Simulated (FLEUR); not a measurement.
# LaAs (Fm-3m) in FLEUR: notebook

The runs below take LaAs through single point, with PBE.

Program: FLEUR MaX-R8.1 (later development tree). These are calculated values, not measurements. Logs are shortened: lines on timing, memory, paths and dates and some standing lists are left out, and cuts for length are marked.

### Step 1. Starting point

It takes space group Fm-3m (No. 225, cubic). Conventional cell: a = 6.151 Å, b = 6.151 Å, c = 6.151 Å, α = 90.00°, β = 90.00°, γ = 90.00°. Around La (site symmetry m-3m) lie 6 As at 3.08 Å. Around As (site symmetry m-3m) lie 6 La at 3.08 Å.

### Step 2. Single point, PBE

Input file inp.xml:

```xml
<?xml version="1.0" encoding="UTF-8" standalone="no"?>
<fleurInput fleurInputVersion="0.39">
   <comment>
      LaAs                                                                                                
   </comment>
   <calculationSetup>
      <cutoffs Kmax="4.1" Gmax="12.7" GmaxXC="12.7" numbands="0"/>
      <scfLoop itmax="60" minDistance="0.00001" maxIterBroyd="15" imix="Anderson" alpha="0.05" precondParam="0.0" spinf="2.0" sdNocoIR="T"/>
      <coreElectrons ctail="T" frcor="F" kcrel="0" coretail_lmax="0"/>
      <xcFunctional name="pbe" relativisticCorrections="F"/>
      <magnetism jspins="1"/>
      <soc l_soc="F" theta="0.0" phi="0.0" spav="F"/>
      <expertModes spex="0" secvar="F"/>
      <geometryOptimization l_f="T" forcealpha="1.0" forcemix="BFGS" epsdisp="0.0005" epsforce="0.0002"/>
      <ldaU l_linMix="F" mixParam="0.05" spinf="1.0"/>
   </calculationSetup>
   <cell>
      <bzIntegration valenceElectrons="32.0" mode="hist" fermiSmearingEnergy="0.00183747">
         <kPointListSelection listName="default-1"/>
         <!-- k-points included here -->
         <xi:include xmlns:xi="http://www.w3.org/2001/XInclude" href="kpts.xml"> </xi:include>
      </bzIntegration>
      <!-- symmetry operations included here -->
      <xi:include xmlns:xi="http://www.w3.org/2001/XInclude" href="sym.xml"> </xi:include>
      <bulkLattice scale="1.0">
         <bravaisMatrix>
            <row-1>    0.0000000000000000     5.8118526962072998     5.8118526962072998</row-1>
            <row-2>    5.8118526962072998     0.0000000000000000     5.8118526962072998</row-2>
            <row-3>    5.8118526962072998     5.8118526962072998     0.0000000000000000</row-3>
         </bravaisMatrix>
      </bulkLattice>
   </cell>
   <atomSpecies>
      <species name="Lanthanum (La)" element="La" atomicNumber="57">
         <mtSphere radius="2.66" gridPoints="879" logIncrement="0.015"/>
         <atomicCutoffs lmax="11" lnonsphr="8"/>
         <electronConfig flipSpins="F">
            <coreConfig>(1s1/2) (2s1/2) (2p1/2) (2p3/2) (3s1/2) (3p1/2) (3p3/2) (4s1/2) (3d3/2) (3d5/2) (4p1/2) (4p3/2) (4d3/2) (4d5/2)</coreConfig>
            <valenceConfig>(5s1/2) (5p1/2) (5p3/2) (6s1/2) (5d3/2) (5d5/2)</valenceConfig>
            <stateOccupation state="(5d3/2)" spinUp="0.200000" spinDown="0.200000"/>
            <stateOccupation state="(5d5/2)" spinUp="0.300000" spinDown="0.300000"/>
         </electronConfig>
         <energyParameters s="6" p="5" d="5" f="4"/>
         <lo type="SCLO" l="0" n="5" eDeriv="0"/>
         <lo type="HELO" l="1" n="6" eDeriv="0"/>
         <lo type="HELO" l="1" n="6" eDeriv="1"/>
         <lo type="SCLO" l="2" n="5" eDeriv="2"/>
         <lo type="SCLO" l="3" n="4" eDeriv="2"/>
      </species>
      <species name="Arsenic (As)" element="As" atomicNumber="33">
         <mtSphere radius="2.4" gridPoints="817" logIncrement="0.015"/>
         <atomicCutoffs lmax="10" lnonsphr="8"/>
         <electronConfig flipSpins="F">
            <coreConfig>(1s1/2) (2s1/2) (2p1/2) (2p3/2) (3s1/2)</coreConfig>
            <valenceConfig>(3p1/2) (3p3/2) (4s1/2) (3d3/2) (3d5/2) (4p1/2) (4p3/2)</valenceConfig>
            <stateOccupation state="(4p1/2)" spinUp="0.500000" spinDown="0.500000"/>
            <stateOccupation state="(4p3/2)" spinUp="1.000000" spinDown="1.000000"/>
         </electronConfig>
         <energyParameters s="4" p="4" d="3" f="4"/>
         <lo type="SCLO" l="1" n="3" eDeriv="0"/>
         <lo type="SCLO" l="1" n="3" eDeriv="1"/>
         <lo type="HELO" l="2" n="4" eDeriv="0"/>
         <lo type="HELO" l="2" n="4" eDeriv="1"/>
         <lo type="SCLO" l="0" n="4" eDeriv="2"/>
         <lo type="SCLO" l="3" n="4" eDeriv="2"/>
      </species>
   </atomSpecies>
   <atomGroups>
      <atomGroup species="Lanthanum (La)">
         <relPos label="                   1">1.000/2.000 1.000/2.000 1.000/2.000</relPos>
         <force calculate="T" relaxXYZ="TTT"/>
      </atomGroup>
      <atomGroup species="Arsenic (As)">
         <relPos label="                   2">.0000000000 .0000000000 .0000000000</relPos>
         <force calculate="T" relaxXYZ="TTT"/>
      </atomGroup>
   </atomGroups>
   <output dos="F" band="F" slice="F">
      <checks vchk="F" cdinf="F"/>
      <bandDOS minEnergy="-.5*Htr" maxEnergy="0.5*Htr" sigma="0.015" storeEVData="T"/>
      <vacuumDOS vacdos="F" integ="F" star="F" nstars="0" locx1="0.0" locy1="0.0" locx2="0.0" locy2="0.0" nstm="0" tworkf="0.0"/>
      <unfoldingBand unfoldBand="F" supercellX="1" supercellY="1" supercellZ="1"/>
      <plotting iplot="0" polar="F">
         <plot TwoD="T" vec1="  1.0  0.0  0.0" vec2="  0.0  1.0  0.0" vec3="  0.0  0.0  1.0" zero="  0.0  0.0  0.0" file="plot"/>
      </plotting>
      <chargeDensitySlicing numkpt="0" minEigenval="0.0" maxEigenval="0.0" nnne="0" pallst="F"/>
      <specialOutput eonly="F"/>
      <moessbauerParams electricFieldGradient="T" isomerShift="T" coreHyperfine="T" valenceHyperfine="T"/>
      <magneticCircularDichroism mcd="F" energyLo="-10.0" energyUp="0.0"/>
   </output>
  <!-- We include the file relax.xml here to enable relaxations (see documentation) -->
  <xi:include xmlns:xi="http://www.w3.org/2001/XInclude" href="relax.xml"> <xi:fallback/> </xi:include>
</fleurInput>
```

Input file crystal.txt:

```
LaAs
&input cartesian=F /
0.0000000000  3.0755000000  3.0755000000
3.0755000000  0.0000000000  3.0755000000
3.0755000000  3.0755000000  0.0000000000
1.8897261246
1.0 1.0 1.0

2
57 0.5000000000  0.5000000000  0.5000000000
33 0.0000000000  0.0000000000  0.0000000000

&kpt div1=8 div2=8 div3=8 gamma=T /
```

Potentials or basis: all-electron, FLAPW.

Command:

```bash
$ inpgen -f crystal.txt -profile fastHighL
$ # inp.xml edited to the form shown
$ fleur_MPI
```

Log:

```text
Welcome to FLEUR        (www.flapw.de)
      MaX-Release 8.1          (www.max-centre.eu)

 ========== k-point set info ==========
 Selected k-point list: default-1
 k-point list type: mesh
 8 x 8 x 8
 Number of k points: 29

 ------------Calculation Setup---------------------------
 Number of MPI-tasks      :            1
 Number of PE/node        :            1
 Number of OMP-threads    :            1
 Most efficient MPI parallelization for:
           1          29
 Additional eigenvalue parallelization possible
 Number of basis functions:          553
 Approximate size of matrices (H+S) per k-point:         0.005 GB
 --------------------------------------------------------
 Iteration:     1   Distance:       5.21039350 me/bohr^3
 Iteration:     2   Distance:       4.81784377 me/bohr^3
 Iteration:     3   Distance:       2.51126841 me/bohr^3
 Iteration:     4   Distance:       1.26736923 me/bohr^3
 Iteration:     5   Distance:       0.98208257 me/bohr^3
 Iteration:     6   Distance:       0.18435667 me/bohr^3
 Iteration:     7   Distance:       0.18286821 me/bohr^3
 Iteration:     8   Distance:       0.03887375 me/bohr^3
 Iteration:     9   Distance:       0.02013114 me/bohr^3
 Iteration:    10   Distance:       0.01422485 me/bohr^3
 Iteration:    11   Distance:       0.00247174 me/bohr^3
 Iteration:    12   Distance:       0.00117617 me/bohr^3
 Iteration:    13   Distance:       0.00015574 me/bohr^3
 Iteration:    14   Distance:       0.00004717 me/bohr^3
 Iteration:    15   Distance:       0.00000761 me/bohr^3

 ********************************************************************
 Run finished successfully
 Stop message:
   Structural relaxation: Done
 ********************************************************************
```

out.xml (last iteration):

```text
<iteration numberForCurrentRun="   16" overallNumber="   16">
         <energyParameters units="Htr">
            <atomicEP atomType="1" spin="1" branch="6s" branchLowest="-0.73" branchHighest="2.96" value="0.2462443235"/>
            <atomicEP atomType="1" spin="1" branch="5p" branchLowest="-6.76" branchHighest="0.01" value="-0.2536221001"/>
            <atomicEP atomType="1" spin="1" branch="5d" branchLowest="-3.23" branchHighest="1.17" value="0.3278107820"/>
            <atomicEP atomType="1" spin="1" branch="4f" branchLowest="-9.99" branchHighest="0.47" value="0.4030008298"/>
            <loAtomicEP atomType="1" spin="1" branch="5s" branchLowest="-9.20" branchHighest="-0.73" value="-0.8707444030"/>
            <heloAtomicEP atomType="1" spin="1" branch="6p" branchLowest="2.44" branchHighest="2.44" value="2.4367062765"/>
            <heloAtomicEP atomType="1" spin="1" branch="6p" branchLowest="2.44" branchHighest="2.44" value="2.4367062765"/>
            <loAtomicEP atomType="1" spin="1" branch="5d" branchLowest="-3.23" branchHighest="1.17" value="0.3266170428"/>
            <loAtomicEP atomType="1" spin="1" branch="4f" branchLowest="-9.99" branchHighest="0.47" value="0.4000096778"/>
            <atomicEP atomType="2" spin="1" branch="4s" branchLowest="-6.44" branchHighest="0.54" value="-0.0536815109"/>
            <atomicEP atomType="2" spin="1" branch="4p" branchLowest="-4.36" branchHighest="1.18" value="0.2276124728"/>
            <atomicEP atomType="2" spin="1" branch="3d" branchLowest="-9.99" branchHighest="-0.93" value="-0.9308346940"/>
            <atomicEP atomType="2" spin="1" branch="4f" branchLowest="-9.99" branchHighest="3.12" value="0.6290693723"/>
            <loAtomicEP atomType="2" spin="1" branch="3p" branchLowest="-47.33" branchHighest="-4.36" value="-4.3600234475"/>
            <loAtomicEP atomType="2" spin="1" branch="3p" branchLowest="-47.33" branchHighest="-4.36" value="-4.3600234475"/>
            <heloAtomicEP atomType="2" spin="1" branch="4d" branchLowest="1.75" branchHighest="1.75" value="1.7529508067"/>
            <heloAtomicEP atomType="2" spin="1" branch="4d" branchLowest="1.75" branchHighest="1.75" value="1.7529508067"/>
            <loAtomicEP atomType="2" spin="1" branch="4s" branchLowest="-6.44" branchHighest="0.54" value="-0.0536815109"/>
            <loAtomicEP atomType="2" spin="1" branch="4f" branchLowest="-9.99" branchHighest="3.12" value="0.6290722096"/>
         </energyParameters>
         <eigenvalues>
            <eigenvaluesAt spin="1" ikpt="1" k_x="0.00000000" k_y="0.00000000" k_z="0.00000000">
                      -4.3574400912       -4.3574400912       -4.3574400912       -0.9416543504       -0.9416543504
                      -0.9412397132       -0.9412397132       -0.9412397132       -0.8699381477       -0.2656234622
                      -0.2656234622       -0.2656234622       -0.0552940623        0.3112719556        0.3112719556
                       0.3112719556        0.3685517092        0.3685517092        0.3685517092        0.3944379528
                       0.4007668797        0.4007668797        0.4128115468        0.4128115468        0.4128115468
            </eigenvaluesAt>
            <eigenvaluesAt spin="1" ikpt="2" k_x="0.00000000" k_y="0.00000000" k_z="0.12500000">
                      -4.3574400440       -4.3574400089       -4.3574400089       -0.9416545376       -0.9416545376
                      -0.9412383759       -0.9412360708       -0.9412360708       -0.8697356115       -0.2692549797
                      -0.2658003687       -0.2658003687       -0.0484421449        0.2837021566        0.2950899708
                       0.2950899708        0.3681420127        0.3755457405        0.3755457405        0.4012870514
                       0.4051054635        0.4051054635        0.4128815366        0.4154745552        0.4154745552
            </eigenvaluesAt>
            <eigenvaluesAt spin="1" ikpt="3" k_x="0.00000000" k_y="0.00000000" k_z="0.25000000">
                      -4.3574400553       -4.3574399478       -4.3574399478       -0.9416574883       -0.9416574883
                      -0.9412352087       -0.9412309968       -0.9412309968       -0.8692448745       -0.2773882221
                      -0.2662244315       -0.2662244315       -0.0317993865        0.2390466817        0.2693838195
                       0.2693838195        0.3718702698        0.3893387392        0.3893387392        0.4075780560
[... 43 lines left out ...]
         </coreStates>
         <allElectronCharges>
            <spinDependentCharge spin="1" total="90.0000000" interstitial="4.1754480" mtSpheres="85.8245520"/>
            <totalCharge value="89.9999999926"/>
         </allElectronCharges>
         <moessbauerParams unitsHFF="kG" unitsIS="e/bohr^3" unitsEFG="Htr/bohr^2">
            <coreIsomerShift atomType="1" isTotal="360070.09189">
               <shell n="1" l="0" isomerShift="310338.13387"/>
               <shell n="2" l="0" isomerShift="38437.76234"/>
               <shell n="2" l="1" isomerShift="1251.89809"/>
               <shell n="3" l="0" isomerShift="7892.24968"/>
               <shell n="3" l="1" isomerShift="281.26817"/>
               <shell n="4" l="0" isomerShift="1807.11016"/>
               <shell n="3" l="2" isomerShift="0.00007"/>
               <shell n="4" l="1" isomerShift="61.66950"/>
               <shell n="4" l="2" isomerShift="0.00002"/>
            </coreIsomerShift>
            <coreIsomerShift atomType="2" isTotal="35757.49342">
               <shell n="1" l="0" isomerShift="31973.86587"/>
               <shell n="2" l="0" isomerShift="3247.94350"/>
               <shell n="2" l="1" isomerShift="30.58197"/>
               <shell n="3" l="0" isomerShift="505.10209"/>
            </coreIsomerShift>
            <isomerShift atomType="1" nucleusRadius="0.0001223" averageDensity="360398.33013"/>
            <isomerShift atomType="2" nucleusRadius="0.0000996" averageDensity="35798.10681"/>
            <electricFieldGradient atomType="1" VXX="0.00000" VYY="0.00000" VZZ="0.00000" asymParam="0.00000">
            </electricFieldGradient>
            <electricFieldGradient atomType="2" VXX="0.00000" VYY="0.00000" VZZ="0.00000" asymParam="0.00000">
            </electricFieldGradient>
         </moessbauerParams>
         <totalEnergy                                    value="   -10758.8605492643" units="Htr">
            <sumOfEigenvalues                            value="    -6541.4194165500">
               <coreElectrons value="-6503.9612110622"/>
               <valenceElectrons value="-37.4582054878"/>
            </sumOfEigenvalues>
            <densityCoulombPotentialIntegral value="-17571.3538759815"/>
            <densityEffectivePotentialIntegral value="-17947.1449736045"/>
            <chargeDenXCDenIntegral value="-288.0599059785"/>
            <FockExchangeEnergyValence value="0.0000000000"/>
            <FockExchangeEnergyCore value="0.0000000000"/>
            <atomTypeDependentContributions atomType="1">
               <electronNucleiInteractionDifferentMTs value="10318.2690302461"/>
               <MadelungTerm value="-35.0139745585"/>
            </atomTypeDependentContributions>
            <atomTypeDependentContributions atomType="2">
               <electronNucleiInteractionDifferentMTs value="2722.6791963592"/>
               <MadelungTerm value="-14.8870611857"/>
            </atomTypeDependentContributions>
            <tkbTimesEntropy value="0.0000783370"/>
            <freeEnergy value="-10758.8606276013"/>
            <extrapolationTo0K value="-10758.8605884328"/>
         </totalEnergy>
         <totalForcesOnRepresentativeAtoms units="Htr/bohr">
            <forceTotal atomType="1" x="5.811853" y="5.811853" z="5.811853" F_x="0.00000000" F_y="0.00000000" F_z="0.00000000"/>
            <forceTotal atomType="2" x="0.000000" y="0.000000" z="0.000000" F_x="0.00000000" F_y="0.00000000" F_z="0.00000000"/>
         </totalForcesOnRepresentativeAtoms>
      </iteration>
```

Wall time 66 s (1 thread of Arm Neoverse V2, shared host); peak memory 0.07 GiB.

Results:

```yaml
Free_energy: -292763.5121 eV
Band_gap_on_the_k_mesh: none (metal or under the smearing width)
Valence_electrons_inside_the_program's_atomic_spheres: La 8.24; As 19.59 (radii La 2.66, As 2.4 bohr)
```

Levels at points of the mesh, in eV from the Fermi level:
```csv
k point,band 13,band 14,band 15,band 16,band 17,band 18,band 19,band 20
"(0.00, 0.00, 0.00)",-9.86,0.11,0.11,0.11,1.67,1.67,1.67,2.37
"(0.00, 0.00, 0.50)",-8.54,-3.15,-1.70,-1.70,2.26,2.52,2.52,2.76
"(0.00, 0.50, 0.50)",-9.50,-1.10,-0.18,-0.18,-0.12,2.62,2.65,2.72
```

Core levels (eV from the Fermi level):
| atom | levels |
| --- | --- |
| 1 La | 1s1/2 -38712.6, 2s1/2 -6153.9, 2p1/2 -5803.1, 2p3/2 -5390.0, 3s1/2 -1310.4, 3p1/2 -1162.6, 3p3/2 -1082.0, 4s1/2 -258.7, 3d3/2 -823.2, 3d5/2 -806.0, 4p1/2 -204.4, 4p3/2 -187.3, 4d3/2 -98.1, 4d5/2 -95.2 |
| 2 As | 1s1/2 -11709.5, 2s1/2 -1479.6, 2p1/2 -1321.2, 2p3/2 -1284.6, 3s1/2 -183.6 |

Spin-orbit coupling is left out, which matters for the levels of La.

### Step 3. Single point, PBE (atoms moved at random, drawn with an rms of 0.05 Å)

Changes to inp.xml since step 2:

```diff
@@ -50,3 +50,3 @@
       <species name="Arsenic (As)" element="As" atomicNumber="33">
-         <mtSphere radius="2.4" gridPoints="817" logIncrement="0.015"/>
+         <mtSphere radius="2.4" gridPoints="803" logIncrement="0.016"/>
          <atomicCutoffs lmax="10" lnonsphr="8"/>
@@ -69,3 +69,3 @@
       <atomGroup species="Lanthanum (La)">
-         <relPos label="                   1">1.000/2.000 1.000/2.000 1.000/2.000</relPos>
+         <relPos label="                   1">.4913660000 .4936340000 -.4914150000</relPos>
          <force calculate="T" relaxXYZ="TTT"/>
@@ -73,3 +73,3 @@
       <atomGroup species="Arsenic (As)">
-         <relPos label="                   2">.0000000000 .0000000000 .0000000000</relPos>
+         <relPos label="                   2">.0082380000 -.0048060000 .0075660000</relPos>
          <force calculate="T" relaxXYZ="TTT"/>
```

Changes to crystal.txt since step 2:

```diff
@@ -9,4 +9,4 @@
 2
-57 0.5000000000  0.5000000000  0.5000000000
-33 0.0000000000  0.0000000000  0.0000000000
+57 0.4913660000  0.4936340000  0.5085850000
+33 0.0082380000  -0.0048060000  0.0075660000
```

Potentials or basis: all-electron, FLAPW.

Command:

```bash
$ inpgen -f crystal.txt -profile fastHighL
$ # inp.xml edited to the form shown
$ fleur_MPI
```

Run time: 30 min. Hardware: 1 thread of Arm Neoverse V2, shared host; peak memory 0.28 GiB.

It converged, with:

```
Free energy                                           : -292763.5044 eV
Largest force                                         : 0.210 eV/Å
Band gap on the k mesh                                : none (metal or under the smearing width)
Valence electrons inside the program's atomic spheres : La 8.24; As 19.59 (radii La 2.66, As 2.4 bohr)
```

Forces on the atoms (eV/Å):
```
La   0.005  0.137  0.160
As  -0.005 -0.137 -0.159
```

Levels at points of the mesh, in eV from the Fermi level:
```
           k point  band 12  band 13  band 14  band 15  band 16  band 17  band 18  band 19  band 20  band 21
(0.00, 0.00, 0.00)   -15.64    -9.91     0.03     0.04     0.04     1.62     1.64     1.64     2.33     2.50
(0.00, 0.00, 0.50)   -15.67    -8.59    -3.20    -1.74    -1.74     2.21     2.47     2.47     2.71     2.72
(0.00, 0.50, 0.00)   -15.67    -8.59    -3.20    -1.74    -1.74     2.21     2.47     2.47     2.71     2.72
(0.00, 0.50, 0.50)   -15.80    -9.55    -1.15    -0.43    -0.23     0.04     2.57     2.61     2.67     2.67
(0.50, 0.00, 0.00)   -15.67    -8.60    -3.20    -1.75    -1.75     2.21     2.47     2.47     2.71     2.72
(0.50, 0.00, 0.50)   -15.80    -9.55    -1.15    -0.38    -0.23    -0.02     2.57     2.60     2.67     2.67
(0.50, 0.50, 0.00)   -15.80    -9.55    -1.15    -0.35    -0.23    -0.04     2.57     2.60     2.67     2.67
(0.50, 0.50, 0.50)   -15.67    -8.60    -3.20    -1.75    -1.75     2.21     2.47     2.47     2.71     2.72
```

Core levels (eV from the Fermi level):
```
atom                                                                                                                                                                                                    levels
1 La  1s1/2 -38712.6, 2s1/2 -6154.0, 2p1/2 -5803.1, 2p3/2 -5390.0, 3s1/2 -1310.4, 3p1/2 -1162.6, 3p3/2 -1082.1, 4s1/2 -258.8, 3d3/2 -823.3, 3d5/2 -806.0, 4p1/2 -204.4, 4p3/2 -187.3, 4d3/2 -98.2, 4d5/2 -95.2
2 As                                                                                                                                 1s1/2 -11709.5, 2s1/2 -1479.6, 2p1/2 -1321.2, 2p3/2 -1284.6, 3s1/2 -183.6
```
